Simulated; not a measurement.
**Trial inputs on PdPt**

The reference input for the program (plane-wave DFT with PAW):

```yaml
crystal:
  lattice:
    - [1.3834012978, 0.7987071117, 4.5603668681]
    - [-1.3834012978, 0.7987071117, 4.5603668681]
    - [0.0, -1.5974142233, 4.5603668681]
  atoms:
    - { symbol: Pd, position: [0.0, 0.0, 0.0] }
    - { symbol: Pt, position: [0.5, 0.5, 0.5] }
basis:
  ecutwfc: 420
kpoints:
  mp_grid: { grid: [6, 6, 6] }
hamiltonian:
  xc: pbe
scf:
  occupations: { method: gaussian, width: 0.1 }
output:
  forces: true
  stress: true
  eigenvalues: true
```

Command:

```bash
dft run input.yaml --threads 1 --pin off --max-ram 1331MiB --backend cpu --events-out ev --progress --plain --runs-dir out
```

The run converges in 7 SCF iterations on 32 irreducible k-points: pressure 3.74 GPa, no gap.

These settings were drawn at random to show what each does; none of the numbers is a converged property of the crystal. Each trial's input is given as a difference from the reference's; energies are extrapolated to zero smearing where there is one, and pressure is positive in compression.

Trial 1 (volume scaled):

```diff
 crystal:
   lattice:
-    - [1.3834012978, 0.7987071117, 4.5603668681]
-    - [-1.3834012978, 0.7987071117, 4.5603668681]
-    - [0.0, -1.5974142233, 4.5603668681]
+    - [1.3026977726, 0.7521129097, 4.2943286023]
+    - [-1.3026977726, 0.7521129097, 4.2943286023]
+    - [0.0, -1.5042258194, 4.2943286023]
 basis:
-  ecutwfc: 420
+  ecutwfc: 480
 kpoints:
-  mp_grid: { grid: [6, 6, 6] }
+  mp_grid: { kspacing: 0.85 }
 scf:
+  n_extra_bands: 2
+  mixing: { algorithm: msr1, beta: 0.072, ndim: 20 }
+  initial_density: { chi_scale: 0, normalization: atom }
+  max_iter: 20
```

The run converges in 12 SCF iterations on 13 irreducible k-points: energy 452 meV per atom above the reference, pressure 69.40 GPa, no gap.

Trial 2:

```diff
 hamiltonian:
-  xc: pbe
+  xc: rpbe
```

The run converges in 7 SCF iterations on 32 irreducible k-points: pressure 8.19 GPa, no gap.

Trial 3:

```diff
 basis:
+  xc_grid: 3
 hamiltonian:
-  xc: pbe
+  xc: pw92
```

The run converges in 7 SCF iterations on 32 irreducible k-points: pressure -11.83 GPa, no gap.

Run times: 4 timed runs behind this (inputs of 2 atoms) needed 4.3 to 6.4 s of wall time each, on one thread (processor not recorded). For example: RPBE single point, 4.3 s; PBE single point (2 runs), 4.6 to 6.4 s each. Each time covers all that its run computed. The program was a development build.
